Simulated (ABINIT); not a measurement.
Runs of ABINIT 10.8.3 (patched build) on TiOs. Symmetry: Pm-3m, No. 221, cubic system. The conventional cell has a = 3.080 Å, b = 3.080 Å, c = 3.080 Å, α = 90.00°, β = 90.00°, γ = 90.00°. Os (site symmetry m-3m) is surrounded by 8 Ti at 2.67 Å. Around Ti (site symmetry m-3m) lie 8 Os at 2.67 Å. 

| task | level | potentials or basis | cell | k mesh | cutoff (eV) | smearing | cutoff smearing ecutsm (Ha) | electron-positron correlation | fine-grid cutoff | cell freedom (optcell) | optimiser (ionmov) | gap on the mesh (eV) | pressure (GPa) |
| --- | --- | --- | --- | --- | --- | --- | --- | --- | --- | --- | --- | --- | --- |
| positron lifetime | PBEsol | JTH PAW PBE v2.0 | cell relaxed at zero pressure by an earlier run | 6 × 6 × 6 | 408 | fermi-dirac 0.2 eV | 0.5 | Sterne-Kaiser GGA | 816.342 eV | - | - | none | (a) |
| single point | PBEsol | JTH PAW PBE v2.0 | as given | 7 × 7 × 7 | 354 | fermi-dirac 0.05 eV | - | - | 707.496 eV | - | - | none | -4.1 |
| relaxation of cell and atoms | PBEsol | JTH PAW PBE v2.0 | relaxed | 7 × 7 × 7 | 408 | fermi-dirac 0.05 eV | 0.5 | - | 816.342 eV | 2 | 2 | none | 0.0 |
| phonons | PBEsol | JTH PAW PBE v2.0 | as given | 12 × 12 × 12 | 354 | methfessel-paxton 0.2 eV | - | - | 707.496 eV | - | - | none | -4.7 |
| phonons | LDA | PseudoDojo NC SR LDA v0.4.1 standard | as given | 12 × 12 × 12 | 952 | fermi-dirac 0.2 eV | - | - | - | - | - | none | - |

Alike in all rows: no spin polarisation.

Task: Fill in the values left out.

Result: (a) -0.6.

Caveats: the PAW data sets were made with another functional, which shifts forces and pressure a little (some runs); the PAW basis is incomplete for the positron (some runs); the cell is more than 3 GPa from zero pressure, which shifts response properties (some runs).

A k mesh can miss the band edges, and the runs leave out spin-orbit coupling on Os.

A gap of «none» marks a metal or a gap under the smearing width.

The runs don't all hold the same shells in valence.

Cost: 5 timed runs behind this took 11 s to 9.7 min of wall time each (median 47 s), on one thread of AMD EPYC 7R43 (Zen 3) or Arm Neoverse V2. Among them: PBEsol single point (2 atoms), 15 s; PBEsol cell relaxation (2 atoms), 47 s; PBEsol phonon run, 3.1 min; LDA phonon run, 9.7 min. Each time covers all that its run computed. The hosts were shared, so the times are rough.
